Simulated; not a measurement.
## Ge3N4: Ge-73 NMR of the central transition

Cell: a Materials Project structure (computed, not necessarily an observed phase).

```cif
data_Ge3N4
_symmetry_space_group_name_H-M 'P31c'
_symmetry_Int_Tables_number 159
_cell_length_a 8.2234
_cell_length_b 8.2234
_cell_length_c 5.9460
_cell_angle_alpha 90.000
_cell_angle_beta 90.000
_cell_angle_gamma 120.000
loop_
_atom_site_label
_atom_site_type_symbol
_atom_site_symmetry_multiplicity
_atom_site_Wyckoff_symbol
_atom_site_fract_x
_atom_site_fract_y
_atom_site_fract_z
Ge1 Ge 6 c 0.1676 0.2534 0.0237
Ge2 Ge 6 c 0.4886 0.5710 0.7269
N13 N 6 c 0.6801 0.9968 0.7702
N15 N 6 c 0.6116 0.6564 0.9992
N20 N 2 a 0.0000 0.0000 0.0244
N26 N 2 b 0.6667 0.3333 0.1655
```

One atom of each set is listed.

Computed with an electronic-structure code: DFT, r2SCAN, plane waves and PAW, scalar-relativistic, 500 eV cutoff, Γ-centred 4×4×5 k-points, Fermi–Dirac smearing 0.02 eV.

Ge-73 has I = 9/2 and Q = -196.0 mb (Pyykkö 2018); at 23.5 T its Larmor frequency is ν₀ = 35.0 MHz. Only the quadrupole interaction is simulated: positions count from each site's isotropic chemical shift, and shift anisotropy, dipolar and J coupling are left out.

Task: Simulate the second-order pattern (static powder, Gaussian broadening 2 kHz) of site Ge1 (4 N at 1.83–1.85 Å).

Result: The calculation gives C_Q = -12.0 MHz and η = 0.90, so ν_Q = 0.500 MHz and the centre of gravity lies at -207 ppm (-7.26 kHz).

```tsv
offset (kHz)	height
-39.25	0
-36.62	10
-33.99	27
-31.37	29
-28.74	31
-26.12	32
-23.49	34
-20.87	36
-18.24	39
-15.61	42
-12.99	46
-10.36	51
-7.74	58
-5.11	70
-2.48	94
0.14	100
2.77	94
5.39	49
8.02	32
10.65	29
13.27	27
15.90	24
18.52	9
21.15	0
```

The run behind this (28 atoms in its input) needed 2.9 min of wall time on one thread of Intel Xeon Platinum 8259CL (Skylake/Cascade Lake). Command: `dft run input.yaml --threads 1 --pin off --max-ram 2560MiB --backend cpu --events-out ev --progress --plain --runs-dir out`. The host was shared, so the time is rough. The program was a development build.
